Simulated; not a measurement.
**AlN with Fe replacing Al: field gradients at two levels of theory**

Cell: a supercell of AlN (wurtzite type, P6_3mc) built from an entry of the Crystallography Open Database (COD), with the ions relaxed around the defect (PBE).

```
Fe Al N
1.0
     9.33900    0.00000    0.00000
    -3.11300    5.39187    0.00000
     0.00000    0.00000    9.96200
Fe Al N
1 23 24
Direct
  0.11077 0.33318 0.99986
  0.11111 0.33336 0.49844
  0.11036 0.83277 0.99997
  0.11082 0.83308 0.49958
  0.44504 0.33339 0.99978
  0.44481 0.33345 0.49962
  0.44600 0.83496 0.99960
  0.44501 0.83392 0.49964
  0.77754 0.33430 0.99982
  0.77756 0.33361 0.49957
  0.77679 0.83137 0.99968
  0.77743 0.83260 0.49957
  0.22301 0.16581 0.25054
  0.22230 0.16647 0.74811
  0.22317 0.66880 0.25044
  0.22244 0.66713 0.74816
  0.55574 0.16692 0.24955
  0.55568 0.16691 0.74987
  0.55526 0.66633 0.24960
  0.55560 0.66656 0.74961
  0.88728 0.16535 0.25050
  0.88854 0.16642 0.74794
  0.88894 0.66677 0.24968
  0.88879 0.66654 0.74939
  0.11100 0.33323 0.19706
  0.11109 0.33339 0.68972
  0.11120 0.83339 0.19068
  0.11048 0.83282 0.68995
  0.44442 0.33317 0.19060
  0.44483 0.33362 0.69021
  0.44468 0.83366 0.19050
  0.44509 0.83382 0.69033
  0.77793 0.33358 0.19060
  0.77762 0.33379 0.69012
  0.77755 0.83297 0.19052
  0.77759 0.83259 0.69019
  0.22261 0.16622 0.44116
  0.22537 0.16213 0.93833
  0.22277 0.66781 0.44113
  0.22591 0.67644 0.93840
  0.55570 0.16686 0.44025
  0.55644 0.16810 0.94071
  0.55543 0.66648 0.44032
  0.55491 0.66549 0.94054
  0.88805 0.16596 0.44122
  0.88157 0.16097 0.93821
  0.88886 0.66669 0.44026
  0.88893 0.66681 0.94044
```

Atoms are numbered from 1 in the order listed; like atoms form one site, named after its first atom.

First run. Method: Kohn–Sham DFT, PBE, plane waves and PAW, scalar-relativistic, collinear spin, 420 eV cutoff, Γ-centred 3×4×2 k-points, Fermi–Dirac smearing 0.01 eV. Start moments as typed (μB): 5 on each Fe, none on the rest. The program fits them to the shells of the files, so those used differ somewhat.

| site | atom | V_zz (10²¹ V/m²) | η | m (μB) |
| --- | --- | --- | --- | --- |
| Fe | 1 | 1.06 | 0.05 | 3.41 |
| Al2 | 2 | 0.59 | 0.01 | 0.00 |
| Al3 | 3 | -0.58 | 0.28 | 0.01 |
| Al5 | 5 | 0.47 | 0.76 | 0.00 |
| Al7 | 7 | 0.45 | 0.89 | 0.00 |
| Al9 | 9 | 0.47 | 0.76 | 0.00 |
| Al11 | 11 | 0.44 | 0.85 | 0.00 |
| Al13 | 13 | 0.54 | 0.12 | 0.00 |
| Al15 | 15 | 0.54 | 0.12 | 0.00 |
| Al21 | 21 | 0.54 | 0.15 | 0.00 |
| N25 | 25 | 0.50 | 0.06 | 0.14 |
| N38 | 38 | 0.46 | 0.34 | 0.15 |
| N40 | 40 | 0.46 | 0.25 | 0.15 |
| N46 | 46 | 0.51 | 0.26 | 0.14 |

Second run. The same atoms and settings, except that the functional is r2SCAN and the cutoff is 500 eV.

Task: What does the second run give?

Result: 

| site | atom | V_zz | η | change of V_zz | m (μB) |
| --- | --- | --- | --- | --- | --- |
| Fe | 1 | 1.16 | 0.05 | +0.10 | 3.59 |
| Al2 | 2 | 0.61 | 0.01 | +0.02 | 0.00 |
| Al3 | 3 | -0.55 | 0.46 | +0.03 | 0.01 |
| Al5 | 5 | 0.49 | 0.63 | +0.02 | 0.00 |
| Al7 | 7 | 0.47 | 0.73 | +0.02 | 0.00 |
| Al9 | 9 | 0.49 | 0.61 | +0.02 | 0.00 |
| Al11 | 11 | 0.46 | 0.70 | +0.02 | 0.00 |
| Al13 | 13 | 0.52 | 0.11 | -0.02 | 0.00 |
| Al15 | 15 | 0.53 | 0.11 | -0.01 | 0.00 |
| Al21 | 21 | 0.53 | 0.12 | -0.01 | 0.00 |
| N25 | 25 | 0.44 | 0.07 | -0.06 | 0.14 |
| N38 | 38 | 0.39 | 0.32 | -0.07 | 0.15 |
| N40 | 40 | 0.39 | 0.22 | -0.07 | 0.15 |
| N46 | 46 | 0.43 | 0.21 | -0.08 | 0.14 |

The largest change of V_zz along a kept axis is on Fe, from 1.06 to 1.16. In per cent, |V_zz| changes by +10 on Fe, -5 to +5 on Al, -15 to -13 on N (all sites that start above 0.5). Where |V_zz| stays above 0.1 and the axes keep their order, η moves most on Al3, from 0.28 to 0.46. On N35, N48, N43 (not in the table) the largest principal value lies along another axis in the second run, so the two V_zz can't be compared directly. The table leaves out 33 of the 47 sites, with |V_zz| up to 0.72; their tensors move by 0.04 at most along any direction. The statements above cover all sites. Isomer shifts (Fe against α-Fe, from the density at the nucleus and a line fitted to measured compounds for each functional; the lines scatter by about 0.1 mm/s, so smaller changes between functionals mean little): Fe 0.06 → 0.06 mm/s.

The defect repeats with the cell of 48 atoms, so it feels its images: sites between two images don't show the values beside a lone defect, and zeros or small values of η there can come from the images' arrangement. Al and N carry a gradient in the pure host already, so the values there aren't the defect's effect alone.
For the first run: With these PAW files V_zz is typically within 2 to 3 % of all-electron values, but misses above 10 % occur on Fe.
For the second run: The program didn't check the stability of this electronic state in full, so a lower one may lie near. With these PAW files V_zz is typically within 2 to 3 % of all-electron values, but misses above 10 % occur on Al, Fe.

Of two timed runs behind this (inputs of 48 atoms), the shorter took 4.9 min of wall time and the longer 6 min, on 4 threads of Arm Neoverse V1 or Arm Neoverse V2. Launch command: `dft run input.yaml --threads 4 --pin off --max-ram 8192MiB --backend cpu --events-out ev --progress --plain --runs-dir out`. The machines were shared, so the times are rough. The program was a development build.
